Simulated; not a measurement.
# NbRu (Pm-3m): single point with PBE

Aim: the single point of NbRu with PBE.

All numbers are computed with an electronic-structure code; they aren't measurements. Logs are shortened: lines on timing, memory, paths and dates and some standing lists are left out, and cuts for length are marked.

## Step 1: The structure

The structure is cubic, space group Pm-3m (No. 221). The conventional cell has a = 3.184 Å, b = 3.184 Å, c = 3.184 Å, α = 90.00°, β = 90.00°, γ = 90.00°. Ru (site symmetry m-3m) is surrounded by 8 Nb at 2.76 Å. Nb (site symmetry m-3m) has 8 Ru at 2.76 Å as nearest neighbours.

## Step 2: Single point, PBE

Contents of input.yaml:

```yaml
crystal:
  lattice:
    - [3.184, 0.0, 0.0]
    - [0.0, 3.184, 0.0]
    - [0.0, 0.0, 3.184]
  atoms:
    - { symbol: Ru, position: [0.5, 0.5, 0.5] }
    - { symbol: Nb, position: [0.0, 0.0, 0.0] }
hamiltonian:
  xc: pbe
  pseudopotentials: { kind: paw }
kpoints:
  mp_grid: { grid: [8, 8, 8] }
scf:
  occupations: { method: gaussian, width: 0.028 }
output:
  forces: true
  stress: true
  eigenvalues: true
```

Potentials or basis: built-in PAW.

Started as:

```bash
> dft run input.yaml --threads 2 --pin off --max-ram 5632MiB --backend cpu --events-out ev --progress --plain --runs-dir out
```

Log:

```text
Warning: RAYON_NUM_THREADS=2 ignored (pool sized by the plan → 2); use --threads N
Engine: dft, aarch64-unknown-linux-gnu
Pseudopotentials: kind: paw
Pseudopotential: Ru, paw, valence charge 16, recommended cutoff 420 eV (normal), Ru.paw
Pseudopotential: Nb, paw, valence charge 13, recommended cutoff 420 eV (normal), Nb.paw
Functional definition: PBE
  parameter kappa = 0.804
  parameter beta = 0.06672455060314922
  exchange = pbe_x(kappa = kappa, mu = beta*pi^2/3)
  correlation = pbe_c(beta = beta)
Crystal: 2 atoms, lattice volume = 32.279 Å³
Basis set: ecut = 420 eV, 619 PW (Γ), exchange–correlation on 48×48×48 points (8 copies of the dense FFT grid, shifted against one another)
Bands: 19, of which v1, the nominal top of the filled ones, is band 15 counted from 1 (14 counted from 0)
Symmetry: 48 space group operations
Space group: Pm-3m (ITA 221), of the structure as read, at distance tolerance 3.2e-5 Å
k-points: 35 of 512
Non-local potential: Ru, projectors of the file, l = 0: 3, l = 1: 2, l = 2: 2, l = 3: 1
Non-local potential: Nb, projectors of the file, l = 0: 3, l = 1: 2, l = 2: 2, l = 3: 1
PAW form: soft (Blöchl's): semilocal exchange-correlation on the pseudo side does not see the compensation charge
PAW one-centre angular grid: Ru, 590 points (default); XC on 64 Gauss nodes
PAW one-centre angular grid: Nb, 590 points (default); XC on 64 Gauss nodes
Initial density: superposition of atomic densities (neutral atoms: chi_scale 0, normalization atom), corrected by the library's trained network
Initial wavefunctions: pseudopotential atomic-orbital guess
Functional: x = pbe(κ = 0.804, μ = 0.2195149727645171), c = pbe(β = 0.06672455060314922)
SCF iter   1: F=—  HF=-10431.282464 eV  |F-HF|=—  |Δ(HF+E_count)|=         —  Δρ=2.99e-3  dr2=2.52e-3  ethr=1.77e-3  ⟨swp⟩=5.4  Hψ=2807  notcnv=0
preconditioner: auto → none  [metal: Δε(μ)=0.012 eV  Ē_g=4.930 eV  σ=0.028 eV  W_gap=0.24  n_scr=6 (ndim 8)  ℏωp=23.6 eV  f_vac=0.000  D(μ)=7.92/eV (n_scr^D=170)  sad-step TF]
SCF iter   2: F=—  HF=-10431.283585 eV  |F-HF|=—  |Δ(HF+E_count)|=   1.12e-3  Δρ=2.13e-3  dr2=1.90e-3  ethr=8.68e-6  ⟨swp⟩=2.0  Hψ=1395  notcnv=0
SCF iter   3: F=—  HF=-10431.283556 eV  |F-HF|=—  |Δ(HF+E_count)|=   2.87e-5  Δρ=5.13e-4  dr2=2.91e-5  ethr=6.56e-6  ⟨swp⟩=1.2  Hψ=659  notcnv=0
SCF iter   4: F=—  HF=-10431.283561 eV  |F-HF|=—  |Δ(HF+E_count)|=   5.04e-6  Δρ=2.76e-4  dr2=3.72e-5  ethr=1.00e-7  ⟨swp⟩=2.0  Hψ=1164  notcnv=0
SCF iter   5: F=—  HF=-10431.283559 eV  |F-HF|=—  |Δ(HF+E_count)|=   2.77e-6  Δρ=3.11e-5  dr2=3.86e-7  ethr=1.00e-7  ⟨swp⟩=1.2  Hψ=658  notcnv=0
SCF iter   6: F=-10431.283559 eV  HF=-10431.283559 eV  |F-HF|=3.47e-8  |Δ(HF+E_count)|=   2.70e-8  Δρ=1.09e-5  dr2=4.59e-8  ethr=3.45e-10  ⟨swp⟩=5.1  Hψ=2508  notcnv=0
SCF 1 converged in 6 iterations: F = -10431.283559 eV  dr2 = 4.59e-8
SCF converged after 6 iterations
Free energy (F): -10431.283559 eV
Harris-Foulkes:  -10431.283559 eV  (|F-HF|=3.47e-8)
Internal energy: -10431.280608 eV  (E = F + TS)
E sigma→0 (E₀):  -10431.282083 eV
Entropy (-TS):   -0.002951 eV (-1.475 meV/atom)
Fermi energy:    20.517036 eV
--- Per-component energies (eV) ---
  E_band       = -152.762503
  E_kinetic    = 908.386315
  E_local      = -2099.227872  (includes V_loc(G=0)·N_el)
  E_nonlocal   = 461.991319
  E_hartree    = 678.763496
  E_xc         = -366.051662
  E_vxc        = -452.057176  (∫ρ·V_xc dr)
  E_paw        = -6534.044029  (= ΣΔE_a)
  E_vpaw       = -329.387871  (= ΣTr[D̂ρ^β])
  E_aug_tail   = -0.000179  (compensation charges beyond the density's cutoff)
  E_ewald      = -3481.097996
  E_smearing   = -0.002951  (= −TS)
  E_closure    = 0.000000  (closes the sum)
  Σ components = -10431.283559   (vs F -10431.283559, Δ=0.00e0)
--- Forces (eV/Å), atoms counted from 1 ---
  atom   1  Ru     0.00000000    -0.00000000     0.00000000
  atom   2  Nb    -0.00000000    -0.00000000    -0.00000000
  max |Σ_I F_I| component: 7.88e-29 eV/Å
--- Stress (GPa, compression-positive) ---
       -2.185318       0.000000       0.000000
        0.000000      -2.185318       0.000000
        0.000000       0.000000      -2.185318
  P = ⅓ Tr σ = -2.1853 GPa (-21.853 kbar)
--- Band table (eV; the first three rows and the last of 35) ---
  k-point 0: bands = ["-52.5766", "-35.0787", "-22.5477", "-22.5477", "-22.5477", "-10.9575", "-10.9575", "-10.9575", "12.9863", "14.8827", "14.8827", "18.2435", "18.2435", "18.2435", "21.3290", "21.3290", "23.8586", "23.8586", "23.8586"]
  k-point 1: bands = ["-52.5756", "-35.0752", "-22.5602", "-22.5456", "-22.5456", "-11.0156", "-10.9566", "-10.9566", "13.3129", "15.0468", "15.1415", "18.2221", "18.2221", "18.3526", "20.9713", "21.4597", "23.0761", "23.0761", "23.6440"]
  k-point 2: bands = ["-52.5731", "-35.0667", "-22.5902", "-22.5406", "-22.5406", "-11.1537", "-10.9544", "-10.9544", "14.2086", "15.5250", "15.7873", "18.2046", "18.2046", "18.6517", "20.0564", "21.7469", "21.7469", "21.7471", "23.0998"]
  k-point 34: bands = ["-52.5567", "-34.9916", "-22.6246", "-22.6246", "-22.6246", "-11.2678", "-11.2678", "-11.2678", "17.0912", "17.0912", "17.0912", "17.6640", "17.6640", "17.6640", "20.3278", "20.3278", "23.8293", "23.8293", "27.5214"]
```

Run time: 0.77 s. Hardware: 2 threads of Arm Neoverse V1, shared host; peak memory 0.29 GiB.

Results:

```yaml
Free_energy: -10431.2836 eV
Pressure: -2.2 GPa
Band_gap_on_the_k_mesh: none (metal or under the smearing width)
```

Levels at points of the mesh, in eV from the Fermi level:
| k point | band 12 | band 13 | band 14 | band 15 | band 16 | band 17 |
| --- | --- | --- | --- | --- | --- | --- |
| (0.00, 0.00, 0.00) | -2.27 | -2.27 | -2.27 | 0.81 | 0.81 | 3.34 |
| (0.00, 0.00, -0.50) | -2.31 | -2.19 | -2.19 | -1.29 | -0.25 | -0.25 |
| (0.00, -0.50, -0.50) | -3.90 | -0.27 | 0.08 | 1.04 | 1.04 | 1.31 |
| (-0.50, -0.50, -0.50) | -2.85 | -2.85 | -2.85 | -0.19 | -0.19 | 3.31 |
